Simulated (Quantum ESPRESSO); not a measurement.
The system is GaIr.

```xyz
2
Lattice="3.0040 0.0000 0.0000 0.0000 3.0040 0.0000 0.0000 0.0000 3.0040" Properties=species:S:1:pos:R:3 pbc="T T T"
Ir    1.5020    1.5020    1.5020
Ga    0.0000    0.0000    0.0000
```

```yaml
Program: Quantum ESPRESSO 7.5
Task: single point
Functional: PBE
Potentials_or_basis: SSSP 1.3 efficiency PBE
Cutoff: 952 eV
Density_cutoff: 7619 eV
k_mesh: 9 × 9 × 9
Occupations: fermi-dirac, width 0.05 eV
Spin: no spin polarisation
```

On this cell: pressure 12.7 GPa; largest force zero by symmetry; band gap on the k mesh none (metal or under the smearing width).

The same run follows on a disturbed copy (atoms moved at random, drawn with an rms of 0.05 Å):

```
CELL_PARAMETERS angstrom
3.00400 0.00000 0.00000
0.00000 3.00400 0.00000
0.00000 0.00000 3.00400
ATOMIC_POSITIONS crystal
Ir 0.50663 0.50053 0.48150
Ga 0.99416 0.98472 0.98297
```

Task: What does the disturbed cell give?

Result: The energy (extrapolated to zero smearing) moves by +6.5 meV/atom; pressure 13.1 GPa; largest force 0.432 eV/Å; band gap on the k mesh none (metal or under the smearing width).

Forces on the atoms (eV/Å):
```
Ir  -0.268 -0.338  0.032
Ga   0.268  0.338 -0.032
```

Stress tensor (GPa, compression positive):
```
13.05  0.45 -0.04
 0.45 12.98 -0.05
-0.04 -0.05 13.16
```

Cost: of two timed runs behind this (PBE single point; inputs of 2 atoms), the shorter needed 48 s of wall time and the longer 4.7 min, on one thread of Arm Neoverse V1. Launch command: `OMP_NUM_THREADS=1 pw.x -in pw.in > pw.out`. The hosts were shared, so the times are rough.
